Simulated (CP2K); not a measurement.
CoO:

```
Co O
1.0
     3.01440    0.00000    0.00000
     1.50720    2.61054    0.00000
     1.50720    0.87018    2.46124
Co O
1 1
Direct
  0.00000 0.00000 0.00000
  0.50000 0.50000 0.50000
```

Base run:

```yaml
Program: CP2K 2026.2
Functional: PBE
Dispersion: D3(BJ)
Potentials_or_basis: POTENTIAL_UZH Co GTH-PBE-q17, O GTH-PBE-q6; TZVP-MOLOPT-PBE-GTH basis
Density_cutoff: 11565 eV
k_mesh: 11 × 11 × 11
Occupations: fermi-dirac, width 0.05 eV
Spin: collinear spin, ferromagnetic start
Starting_moments: "[2.0, 0.0] μB"
```

Its results: pressure -4.6 GPa; site moments Co +2.74; O +0.26 μB.

**Question.** After a change of settings the same cell gave: pressure -3.5 GPa; site moments Co +2.74; O +0.26 μB. Which change was it?
A. dispersion from D3(BJ) to none
B. dispersion from D3(BJ) to D2
C. dispersion from D3(BJ) to D4

**Answer.** C.

Caveats: the basis of atomic orbitals isn't converged, which shifts pressures, moduli and gaps; a cell with one magnetic atom can't hold antiferromagnetic order, which such compounds often take.

Run times: 7 timed runs behind this (inputs of 2 atoms) took 3.3 to 4.9 min of wall time each (median 3.4 min), on one thread of Arm Neoverse V1. Of these: PBE single point, 3.3 min; PBE+D3 single point, 3.5 min. Each time covers all that its run computed. The hosts were shared with other jobs.
